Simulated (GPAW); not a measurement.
# V (Im-3m) in GPAW: a series of runs, part 2 of 2

GPAW 26.7.0. The steps go on from the part before.

### Step 5. Single point, PBE, collinear spin, ferromagnetic start

run.py reads:

```python
from ase import Atoms
from ase.dft.bandgap import bandgap
from ase.io import write
from ase.units import Bohr, GPa
from gpaw import GPAW, PW
from gpaw.elf import elf_from_dft_calculation

atoms = Atoms(['V'],
              cell=[[-1.51435, 1.51435, 1.51435],
                    [1.51435, -1.51435, 1.51435],
                    [1.51435, 1.51435, -1.51435]],
              scaled_positions=[[0.0, 0.0, 0.0]],
              pbc=True)
atoms.set_initial_magnetic_moments([2.0])

calc = GPAW(mode=PW(600),
            xc='PBE',
            kpts={'size': (12, 12, 12), 'gamma': True},
            occupations={'name': 'methfessel-paxton', 'order': 0, 'width': 0.012},
            nbands=15,
            convergence={'density': 1e-05, 'energy': 1e-05},
            maxiter=150,
            txt='gpaw.txt')
atoms.calc = calc
energy = atoms.get_potential_energy()
forces = atoms.get_forces()
stress = atoms.get_stress()
calc.write('gs.gpw')
write('result.traj', atoms)
print(f'Energy: {energy:.6f} eV')
print('Forces (eV/A):')
print(forces.round(4))
print('Stress (GPa):', (stress / GPa).round(3))
print('Moments:', calc.get_magnetic_moments().round(3))
print('Fermi level:', round(calc.get_fermi_level(), 4), 'eV')
print(f'Gap: {bandgap(calc)[0]:.4f} eV, direct: {bandgap(calc, direct=True)[0]:.4f} eV')

# fields on the real-space grid
write('density.cube', atoms, data=calc.get_pseudo_density() * Bohr**3)
write('potential.cube', atoms, data=calc.get_electrostatic_potential())
write('spin.cube', atoms, data=(calc.get_pseudo_density(spin=0) - calc.get_pseudo_density(spin=1)) * Bohr**3)
write('elf.cube', atoms, data=elf_from_dft_calculation(calc).data)
```

Potentials or basis: GPAW PAW data sets (gpaw-data 1.2.1), pw.

Run with:

```sh
$ OMP_NUM_THREADS=1 python run.py
```

Results (log left out):

```
Free energy            : -8.5001 eV
Pressure               : -4.2 GPa
Band gap on the k mesh : none (metal or under the smearing width)
Net moment             : 0.10 μB per cell
Site moments           : V +0.09 μB
```

Levels at points of the mesh, in eV from the Fermi level:
Spin up:
| k point | band 2 | band 3 | band 4 | band 5 | band 6 | band 7 | band 8 | band 9 | band 10 | band 11 |
| --- | --- | --- | --- | --- | --- | --- | --- | --- | --- | --- |
| (0.00, 0.00, 0.00) | -37.14 | -37.14 | -37.14 | -6.48 | 0.39 | 0.39 | 0.39 | 2.33 | 2.33 | 20.50 |
| (0.50, 0.50, 0.00) | -37.95 | -37.40 | -37.15 | -3.03 | -1.06 | 1.54 | 2.32 | 2.67 | 3.95 | 9.85 |
| (0.50, 0.50, 0.50) | -37.70 | -37.70 | -37.70 | -2.81 | -2.81 | 3.57 | 3.57 | 3.57 | 9.94 | 9.94 |
Spin down:
```csv
k point,band 2,band 3,band 4,band 5,band 6,band 7,band 8,band 9,band 10,band 11
"(0.00, 0.00, 0.00)",-37.06,-37.06,-37.06,-6.43,0.50,0.50,0.50,2.38,2.38,20.55
"(0.50, 0.50, 0.00)",-37.87,-37.31,-37.06,-2.96,-0.97,1.59,2.39,2.73,4.05,9.93
"(0.50, 0.50, 0.50)",-37.61,-37.61,-37.61,-2.76,-2.76,3.67,3.67,3.67,10.01,10.01
```

### Step 6. Single point, PBE, collinear spin, ferromagnetic start

run.py reads:

```python
from ase.dft.bandgap import bandgap
from ase.io import read, write
from ase.units import GPa
from gpaw import GPAW, PW

atoms = read('V.xyz')
atoms.set_initial_magnetic_moments([2.0])

calc = GPAW(mode=PW(600),
            xc='PBE',
            kpts={'size': (12, 12, 12), 'gamma': True},
            occupations={'name': 'methfessel-paxton', 'order': 0, 'width': 0.013000000000000001},
            nbands=15,
            convergence={'density': 1e-05, 'energy': 1e-05},
            maxiter=150,
            txt='gpaw.txt')
atoms.calc = calc
energy = atoms.get_potential_energy()
forces = atoms.get_forces()
stress = atoms.get_stress()
calc.write('gs.gpw')
write('result.traj', atoms)
print(f'Energy: {energy:.6f} eV')
print('Forces (eV/A):')
print(forces.round(4))
print('Stress (GPa):', (stress / GPa).round(3))
print('Moments:', calc.get_magnetic_moments().round(3))
print('Fermi level:', round(calc.get_fermi_level(), 4), 'eV')
print(f'Gap: {bandgap(calc)[0]:.4f} eV, direct: {bandgap(calc, direct=True)[0]:.4f} eV')
```

V.xyz reads:

```xyz
1
Lattice="-1.5143500000 1.5143500000 1.5143500000 1.5143500000 -1.5143500000 1.5143500000 1.5143500000 1.5143500000 -1.5143500000" Properties=species:S:1:pos:R:3 pbc="T T T"
V      0.0000000000      0.0000000000      0.0000000000
```

Potentials or basis: GPAW PAW data sets (gpaw-data 1.2.1), pw.

Run with:

```sh
$ OMP_NUM_THREADS=1 python run.py
```

It converged, with:

```yaml
Free_energy: -8.5001 eV
Pressure: -4.2 GPa
Band_gap_on_the_k_mesh: none (metal or under the smearing width)
Net_moment: 0.10 μB per cell
Site_moments: V +0.09 μB
```

Levels at points of the mesh, in eV from the Fermi level:
Spin up:
```csv
k point,band 4,band 5,band 6,band 7,band 8,band 9
"(0.00, 0.00, 0.00)",-37.14,-6.48,0.39,0.39,0.39,2.33
"(0.50, 0.50, 0.00)",-37.15,-3.03,-1.06,1.54,2.32,2.67
"(0.50, 0.50, 0.50)",-37.70,-2.81,-2.81,3.57,3.57,3.57
```
Spin down:
| k point | band 2 | band 3 | band 4 | band 5 | band 6 | band 7 | band 8 | band 9 | band 10 | band 11 |
| --- | --- | --- | --- | --- | --- | --- | --- | --- | --- | --- |
| (0.00, 0.00, 0.00) | -37.06 | -37.06 | -37.06 | -6.43 | 0.50 | 0.50 | 0.50 | 2.38 | 2.38 | 20.55 |
| (0.50, 0.50, 0.00) | -37.87 | -37.31 | -37.06 | -2.96 | -0.97 | 1.59 | 2.39 | 2.73 | 4.05 | 9.93 |
| (0.50, 0.50, 0.50) | -37.61 | -37.61 | -37.61 | -2.76 | -2.76 | 3.67 | 3.67 | 3.67 | 10.01 | 10.01 |

### Step 7. Overview

```csv
task,level,potentials or basis,cell,smearing,optimizer,fmax,max steps,convergence,eigensolver,gap on the mesh (eV),pressure (GPa),moment (μB)
single point,RPBE,"the program's PAW data sets (release 1.2.1) made for this functional, pw",as given,gaussian 0.1 eV,-,-,-,-,-,none,0.3,0.00
relaxation of cell and atoms,revPBE,"the program's PAW data sets (release 1.2.1) made for this functional, pw",relaxed,fermi-dirac 0.05 eV,BFGS,0.02 eV/Å,40,density=1e-05 forces=0.0001,-,none,0.0,0.00
relaxation of cell and atoms,BLYP,"PAW data sets generated in the run's folder for this functional, pw",relaxed,fermi-dirac 0.05 eV,FIRE,0.05 eV/Å,100,density=1e-05 forces=0.0001,davidson,none,-0.4,0.00
single point,PBE,"GPAW PAW data sets (gpaw-data 1.2.1), pw",as given,gaussian 0.012 eV,-,-,-,-,-,none,-4.2,0.10
single point,PBE,"GPAW PAW data sets (gpaw-data 1.2.1), pw",as given,gaussian 0.013 eV,-,-,-,-,-,none,-4.2,0.10
```

Alike in all rows: spin collinear, ferromagnetic start; k mesh 12 × 12 × 12; cutoff (eV) 600.

Caveats: each step starts from the last one's moments, so a moment once lost doesn't come back (some runs); the real-space grid changes only in steps as the cell moves (some runs); the relaxation stopped at its first step, so nothing moved (some runs).

Total energies depend on the potentials used, so only differences within one code and one set of settings carry meaning.
